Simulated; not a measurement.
ZrSeS, 3 atoms in the cell. Symmetry: P3m1, No. 156, trigonal system. Conventional cell: a = 3.750 Å, b = 3.750 Å, c = 6.235 Å, α = 90.00°, β = 90.00°, γ = 120.00°. Zr (site symmetry 3m) has 3 S at 2.57 Å and 3 Se at 2.70 Å as nearest neighbours. Se (site symmetry 3m) has 3 Zr at 2.70 Å as nearest neighbours. S (site symmetry 3m) has 3 Zr at 2.57 Å as nearest neighbours. The cell comes from a database or a generator and needn't be the stable form of this composition.

* Program: an electronic-structure code
* Task: band structure
* Functional: PBEsol
* Potentials or basis: built-in PAW
* Cutoff: 420 eV (not typed: the program's choice for these potentials)
* k mesh: 8 × 8 × 5
* Occupations: fermi-dirac, width 0.05 eV
* Spin: no spin polarisation
* Path: [["G", "M", "K", "G", "A", "L", "H", "A"], ["L", "M"], ["K", "H"]]
* Points for each segment of the path: 14

Potentials or basis: built-in PAW.

Command:

```sh
$ dft run input.yaml --threads 2 --pin off --max-ram 5632MiB --backend cpu --events-out ev --progress --plain --runs-dir out
```

Hardware: 2 threads of Arm Neoverse N1 (shared host).

Problem. How long does it take, and how much memory?

Solution. It took 23 s on 2 threads of Arm Neoverse N1, with other jobs on the host, peak memory 0.43 GiB. Counts: scf iterations 7, plane waves 1521, k points 40, bands 24.
